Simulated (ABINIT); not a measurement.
Crystal: HgSe.

```
CELL_PARAMETERS angstrom
0.00000 2.90461 2.90461
2.90461 0.00000 2.90461
2.90461 2.90461 0.00000
ATOMIC_POSITIONS crystal
Hg 0.00000 0.00000 0.00000
Se 0.50000 0.50000 0.50000
```

Measurements of this composition are mostly on another form, of space group No. 216.

Base run:

| Quantity | Value |
| --- | --- |
| Program | ABINIT 10.8.3 (patched build) |
| Functional | PBE |
| Potentials or basis | JTH PAW PBE v2.0 |
| Cutoff | 626 eV |
| k mesh | 8 × 8 × 8 |
| Occupations | fermi-dirac, width 0.05 eV |
| Spin | no spin polarisation |

Its results: band gap on the k mesh none (metal or under the smearing width); pressure -0.4 GPa.

**Question.** After a change of settings the same cell gave: band gap on the k mesh none (metal or under the smearing width); pressure -4.0 GPa. Which change was it?
A. functional from PBE to WC
B. functional from PBE to RPBE
C. functional from PBE to revPBE
D. functional from PBE to LDA

**Answer.** A.

WC binds more tightly than PBE, so the same cell stands under less pressure.

Caveats: the PAW data sets were made with another functional, which shifts forces and pressure a little (some runs).

Cost: 9 timed runs behind this (inputs of 2 atoms) took 58 to 95 s of wall time each (median 75 s), on one thread of Arm Neoverse N1. For example: PBE single point, 58 s; revPBE single point, 61 s; LDA single point, 64 s; RPBE single point, 75 s; WC single point, 79 s. Each time covers all that its run computed. The hosts were shared, so the times are rough.
